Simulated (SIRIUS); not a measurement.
NbC (Niobocarbide) in SIRIUS: convergence with gk cutoff

Input of the first run (gk cutoff 2.34 1/bohr); the others differ in this setting and in those tied to it:

Contents of sirius.json:

```json
{
  "control": {
    "processing_unit": "cpu",
    "std_evp_solver_name": "lapack",
    "gen_evp_solver_name": "lapack",
    "verbosity": 2,
    "print_forces": true,
    "ortho_rf": true,
    "use_second_variation": true,
    "rmt_max": 3.0,
    "num_bands_to_print": 18,
    "save_wf": true
  },
  "parameters": {
    "electronic_structure_method": "full_potential_lapwlo",
    "xc_functionals": ["XC_LDA_X", "XC_LDA_C_PW"],
    "core_relativity": "dirac",
    "valence_relativity": "iora",
    "num_fv_states": 18,
    "smearing": "fermi_dirac",
    "smearing_width": 0.0018374661,
    "pw_cutoff": 20,
    "gk_cutoff": 2.34,
    "lmax_apw": 10,
    "lmax_rho": 8,
    "lmax_pot": 8,
    "num_mag_dims": 0,
    "auto_rmt": 0,
    "ngridk": [10, 10, 10],
    "shiftk": [0, 0, 0],
    "num_dft_iter": 80,
    "energy_tol": 1e-07,
    "density_tol": 1e-05,
    "use_symmetry": true
  },
  "settings": {"tol_ne": 1e-10},
  "iterative_solver": {"type": "exact"},
  "mixer": {"type": "anderson", "beta": 0.5, "max_history": 8},
  "unit_cell": {
    "lattice_vectors": [[0.0, 4.2226875118, 4.2226875118], [4.2226875118, 0.0, 4.2226875118], [4.2226875118, 4.2226875118, 0.0]],
    "atom_types": ["C", "Nb"],
    "atom_files": {"C": "C.json", "Nb": "Nb.json"},
    "atoms": {"C": [[0.5, 0.5, 0.5]], "Nb": [[0.0, 0.0, 0.0]]}
  }
}
```

The input C.json:

```json
{
  "name": "carbon",
  "symbol": "C",
  "number": 6,
  "mass": 12.0107,
  "rmin": 1e-06,
  "rmt": 1.6,
  "nrmt": 800,
  "rinf": 14.98,
  "core": "1s",
  "valence": [
    {"basis": [{"enu": 0.24, "dme": 0, "n": 0, "auto": 0}, {"enu": 0.24, "dme": 1, "n": 0, "auto": 0}]},
    {"l": 0, "n": 1, "basis": [{"enu": 0.239, "dme": 0, "n": 0, "auto": 0}]},
    {"l": 1, "n": 2, "basis": [{"enu": 0.34, "dme": 0, "n": 0, "auto": 0}]},
    {"l": 2, "n": 3, "basis": [{"enu": 0.34, "dme": 0, "n": 0, "auto": 0}]},
    {"l": 3, "n": 4, "basis": [{"enu": 0.34, "dme": 0, "n": 0, "auto": 0}]}
  ],
  "lo": [
    {"l": 0, "basis": [{"enu": 0.239, "dme": 0, "n": 0, "auto": 0}, {"enu": 0.239, "dme": 1, "n": 0, "auto": 0}]},
    {"l": 0, "basis": [{"enu": 0.239, "dme": 1, "n": 0, "auto": 0}, {"enu": 0.239, "dme": 2, "n": 0, "auto": 0}]},
    {
      "l": 0,
      "basis": [{"enu": 0.239, "dme": 0, "n": 0, "auto": 0}, {"enu": 4.9265, "dme": 0, "n": 0, "auto": 0}]
    },
    {"l": 1, "basis": [{"enu": 0.34, "dme": 0, "n": 0, "auto": 0}, {"enu": 0.34, "dme": 1, "n": 0, "auto": 0}]},
    {"l": 1, "basis": [{"enu": 0.34, "dme": 1, "n": 0, "auto": 0}, {"enu": 0.34, "dme": 2, "n": 0, "auto": 0}]},
    {"l": 1, "basis": [{"enu": 0.34, "dme": 0, "n": 0, "auto": 0}, {"enu": 5.7306, "dme": 0, "n": 0, "auto": 0}]},
    {"l": 2, "basis": [{"enu": 0.34, "dme": 0, "n": 0, "auto": 0}, {"enu": 0.34, "dme": 1, "n": 0, "auto": 0}]},
    {"l": 2, "basis": [{"enu": 0.34, "dme": 1, "n": 0, "auto": 0}, {"enu": 0.34, "dme": 2, "n": 0, "auto": 0}]},
    {"l": 2, "basis": [{"enu": 0.34, "dme": 0, "n": 0, "auto": 0}, {"enu": 6.4337, "dme": 0, "n": 0, "auto": 0}]},
    {"l": 3, "basis": [{"enu": 0.34, "dme": 0, "n": 0, "auto": 0}, {"enu": 0.34, "dme": 1, "n": 0, "auto": 0}]}
  ],
  "free_atom": [... radial grid and density of the free atom, the start of the SCF ...]
}
```

The input Nb.json:

```json
{
  "name": "niobium",
  "symbol": "Nb",
  "number": 41,
  "mass": 92.90638,
  "rmin": 1e-06,
  "rmt": 2.54,
  "nrmt": 800,
  "rinf": 17.91,
  "core": "1s2s2p3s3p3d",
  "valence": [
    {"basis": [{"enu": 0.24, "dme": 0, "n": 0, "auto": 0}, {"enu": 0.24, "dme": 1, "n": 0, "auto": 0}]},
    {"l": 0, "n": 1, "basis": [{"enu": 0.34, "dme": 0, "n": 0, "auto": 0}]},
    {"l": 1, "n": 2, "basis": [{"enu": 0.34, "dme": 0, "n": 0, "auto": 0}]},
    {"l": 2, "n": 3, "basis": [{"enu": 0.34, "dme": 0, "n": 0, "auto": 0}]},
    {"l": 3, "n": 4, "basis": [{"enu": 0.34, "dme": 0, "n": 0, "auto": 0}]}
  ],
  "lo": [
    {"l": 0, "basis": [{"enu": 0.34, "dme": 0, "n": 0, "auto": 0}, {"enu": 0.34, "dme": 1, "n": 0, "auto": 0}]},
    {
      "l": 0,
      "basis": [{"enu": -1.6846, "dme": 0, "n": 4, "auto": 1}, {"enu": -1.6846, "dme": 1, "n": 4, "auto": 1}]
    },
    {
      "l": 0,
      "basis": [{"enu": -1.6846, "dme": 1, "n": 4, "auto": 1}, {"enu": 0.34, "dme": 0, "n": 0, "auto": 0}]
    },
    {"l": 0, "basis": [{"enu": 0.34, "dme": 0, "n": 0, "auto": 0}, {"enu": 2.82, "dme": 0, "n": 0, "auto": 0}]},
    {"l": 1, "basis": [{"enu": 0.34, "dme": 0, "n": 0, "auto": 0}, {"enu": 0.34, "dme": 1, "n": 0, "auto": 0}]},
    {
      "l": 1,
      "basis": [{"enu": -0.8122, "dme": 0, "n": 4, "auto": 1}, {"enu": -0.8122, "dme": 1, "n": 4, "auto": 1}]
    },
    {
      "l": 1,
      "basis": [{"enu": -0.8122, "dme": 1, "n": 4, "auto": 1}, {"enu": 0.34, "dme": 0, "n": 0, "auto": 0}]
    },
    {"l": 1, "basis": [{"enu": 0.34, "dme": 0, "n": 0, "auto": 0}, {"enu": 3.192, "dme": 0, "n": 0, "auto": 0}]},
    {"l": 2, "basis": [{"enu": 0.34, "dme": 0, "n": 0, "auto": 0}, {"enu": 0.34, "dme": 1, "n": 0, "auto": 0}]},
    {"l": 2, "basis": [{"enu": 0.34, "dme": 1, "n": 0, "auto": 0}, {"enu": 0.34, "dme": 2, "n": 0, "auto": 0}]},
    {"l": 2, "basis": [{"enu": 0.34, "dme": 0, "n": 0, "auto": 0}, {"enu": 2.758, "dme": 0, "n": 0, "auto": 0}]},
    {"l": 3, "basis": [{"enu": 0.34, "dme": 0, "n": 0, "auto": 0}, {"enu": 0.34, "dme": 1, "n": 0, "auto": 0}]},
    {"l": 3, "basis": [{"enu": 0.34, "dme": 0, "n": 0, "auto": 0}, {"enu": 3.037, "dme": 0, "n": 0, "auto": 0}]}
  ],
  "free_atom": [... radial grid and density of the free atom, the start of the SCF ...]
}
```

The input sirius_start.json:

```json
{
  "control": {
    "processing_unit": "cpu",
    "std_evp_solver_name": "lapack",
    "gen_evp_solver_name": "lapack",
    "verbosity": 1,
    "print_forces": false,
    "ortho_rf": true,
    "use_second_variation": true,
    "rmt_max": 3.0,
    "num_bands_to_print": 18,
    "save_wf": false
  },
  "parameters": {
    "electronic_structure_method": "full_potential_lapwlo",
    "xc_functionals": ["XC_LDA_X", "XC_LDA_C_PW"],
    "core_relativity": "dirac",
    "valence_relativity": "iora",
    "num_fv_states": 18,
    "smearing": "fermi_dirac",
    "smearing_width": 0.0055123983,
    "pw_cutoff": 20,
    "gk_cutoff": 1.87,
    "lmax_apw": 10,
    "lmax_rho": 8,
    "lmax_pot": 8,
    "num_mag_dims": 0,
    "auto_rmt": 0,
    "ngridk": [4, 4, 4],
    "shiftk": [0, 0, 0],
    "num_dft_iter": 30,
    "energy_tol": 0.01,
    "density_tol": 0.05,
    "use_symmetry": true
  },
  "settings": {"tol_ne": 1e-10},
  "iterative_solver": {"type": "exact"},
  "mixer": {"type": "anderson", "beta": 0.5, "max_history": 8},
  "unit_cell": {
    "lattice_vectors": [[0.0, 4.2226875118, 4.2226875118], [4.2226875118, 0.0, 4.2226875118], [4.2226875118, 4.2226875118, 0.0]],
    "atom_types": ["C", "Nb"],
    "atom_files": {"C": "C.json", "Nb": "Nb.json"},
    "atoms": {"C": [[0.5, 0.5, 0.5]], "Nb": [[0.0, 0.0, 0.0]]}
  }
}
```

Potentials or basis: all-electron FP-LAPW, apw+lo standard.

The run is started by

```sh
$ OMP_NUM_THREADS=1 sirius.scf --input=sirius_start.json --output=start.json
$ OMP_NUM_THREADS=1 sirius.scf --input=sirius.json --output=output.json --task=1
```

Hardware: 1 thread of Arm Neoverse V1, on a shared host.

```tsv
gk cutoff	energy less the tightest run, at zero smearing (meV/atom)	SCF cycles	CPU time (s)	peak memory (GiB)
2.34 1/bohr	1201.87	8	31	0.33
2.76 1/bohr	410.69	7	31	0.34
3.19 1/bohr	110.73	7	33	0.35
3.61 1/bohr	28.37	7	41	0.4
4.04 1/bohr	7.51	7	54	0.48
4.46 1/bohr	1.71	6	70	0.58
4.89 1/bohr	0.00	6	100	0.72
```

Not settled before the last step: the energy (to 1 meV/atom). The tightest run that finished is the yardstick and may itself not be fully converged.
